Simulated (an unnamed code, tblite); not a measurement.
Lu2SeO2: GFN1-xTB, run from Python

These are simulated results from tblite 0.8.0, not measurements. The cell began as a database structure and was relaxed with r2SCAN in plane waves (unnamed code). It may be hypothetical. All runs are without spin polarisation.

The symmetry is P-3m1 (No. 164, trigonal); a = 3.742 Å, c = 6.681 Å in the conventional setting, 16.20 Å³ an atom. Around Lu lie 4 O at 2.23 Å and 3 Se at 2.91 Å; around Se lie 6 Lu at 2.91 Å; around O lie 4 Lu at 2.23 Å.

tblite solves periodic systems at the zone centre alone, so the script builds a cluster of 3×3×2 conventional cells (90 atoms), which folds in a coarse mesh of k points.

Input script:

```python
import json
from ase import Atoms
from ase.build import make_supercell
from ase.units import Bohr, GPa, Hartree
from tblite.interface import Calculator

atoms = Atoms(['Lu', 'Lu', 'Se', 'O', 'O'],
              cell=[[3.741619, 0.0, 0.0], [-1.870809, 3.240337, -0.0], [0.0, 0.0, 6.681245]],
              scaled_positions=[[0.333333, 0.666667, 0.291486], [0.666667, 0.333333, 0.708514], [-0.0, -0.0, -0.0], [0.333333, 0.666667, 0.625677], [0.666667, 0.333333, 0.374323]],
              pbc=True)
cluster = make_supercell(atoms, [[3, 0, 0], [0, 3, 0], [0, 0, 2]])
calc = Calculator('GFN1-xTB', cluster.numbers, cluster.positions / Bohr, lattice=cluster.cell[:] / Bohr, periodic=cluster.pbc)
calc.set('temperature', 0.02 / Hartree)
calc.set('max-iter', 150)
res = calc.singlepoint()
levels = res.get('orbital-energies') * Hartree
nv = round(res.get('orbital-occupations').sum() / 2)
cells = len(cluster) // len(atoms)
out = {'energy_per_cell': res.get('energy') * Hartree / cells, 'homo': levels[nv - 1], 'lumo': levels[nv],
       'stress': (-res.get('virial') * Hartree / cluster.get_volume() / GPa).tolist(), 'charges': res.get('charges')[:len(atoms)].tolist(), 'electrons': 2 * nv / cells}
json.dump(out, open('results.json', 'w'))
for key, value in out.items():
    print(key, value)
```

Command: `python run.py`.

What it printed:

```
------------------------------------------------------------
  cycle        total energy    energy error   density error
------------------------------------------------------------
      1     -234.2820308455  -2.3378383E+02   1.1289646E+00
      2     -55.79317681733   1.7848885E+02   2.5290978E+00
      3     -241.6256099228  -1.8583243E+02   8.4346851E-01
      4     -257.7718943477  -1.6146284E+01   5.2000673E-01
      5     -257.9713492853  -1.9945494E-01   4.9978298E-01
      6     -265.6874671791  -7.7161179E+00   1.8243795E-01
      7     -266.7367243589  -1.0492572E+00   4.7574404E-02
      8     -266.7838866163  -4.7162257E-02   1.8443495E-02
      9     -266.6345816347   1.4930498E-01   5.5436937E-02
     10     -266.6923025771  -5.7720942E-02   4.5491074E-02
     11     -266.7874522851  -9.5149708E-02   2.7363662E-03
     12     -266.7807095798   6.7427052E-03   1.1888604E-02
     13     -266.7872751146  -6.5655348E-03   3.1315960E-03
     14     -266.7877580357  -4.8292105E-04   5.6096902E-04
     15     -266.7877124243   4.5611405E-05   1.0271792E-03
     16     -266.7876911897   2.1234576E-05   1.2151381E-03
     17     -266.7877624230  -7.1233299E-05   2.8082471E-04
     18     -266.7877642960  -1.8729810E-06   2.0759025E-04
     19     -266.7877659769  -1.6809509E-06   1.0069944E-04
     20     -266.7877664348  -4.5789267E-07   3.2586327E-05
     21     -266.7877664702  -3.5374683E-08   1.8227047E-05
------------------------------------------------------------

energy_per_cell -403.31471666659075
homo -13.699784224503906
lumo -13.26802473680677
stress [[14.863812487692162, -0.0009640363393919434, 2.8548380409605165e-05], [-0.0009640363393921089, 14.862704945344534, -2.348326223251371e-05], [2.854838040987093e-05, -2.348326223226182e-05, 4.109330364588756]]
charges [0.7634657510807035, 0.7634418427255165, -0.20735072189470316, -0.6597743993402996, -0.659779903682858]
electrons 24.0
```

The cycle table is in hartree for the whole cluster, and the lines after it are in eV (the energy for one cell). The printed stress is in GPa and positive in compression, and the pressure is its mean diagonal.

GFN1-xTB gives a gap of 0.43 eV. On the same cell, plane-wave PBE (unnamed code, 12×12×4 k points and the special points) gives a gap of 2.07 eV and r2SCAN a gap of 2.51 eV; on shared hosts these took about 19 and 41 core-seconds on the 5-atom cell. Spin-orbit coupling, left out in all these runs, can cut or reorder the gap by tenths of an eV, up to about 1 eV with Pb or Bi. xTB was fitted to molecules, so gaps, charges and pressures of solids can be far off, and the gap also depends on the size of the cluster.

The same script was run on cells scaled at fixed shape and fractional coordinates:

| volume (Å³/atom) | energy (meV/atom) | pressure (GPa, positive in compression) | gap (eV) |
| --- | --- | --- | --- |
| 14.26 | 178.3 | 18.27 | 0.33 |
| 15.23 | 78.6 | 14.66 | 0.40 |
| 16.20 | 0.0 | 11.28 | 0.43 |
| 17.17 | -58.5 | 8.05 | 0.47 |
| 18.14 | -98.0 | 5.02 | 0.51 |

The minimum lies beyond the largest of these volumes.

xTB was fitted mostly to molecules, and a small cluster samples few k points, so gaps, pressures and kinks along a curve can be far from a solid's.

The runs are scalar-relativistic, without spin-orbit coupling.
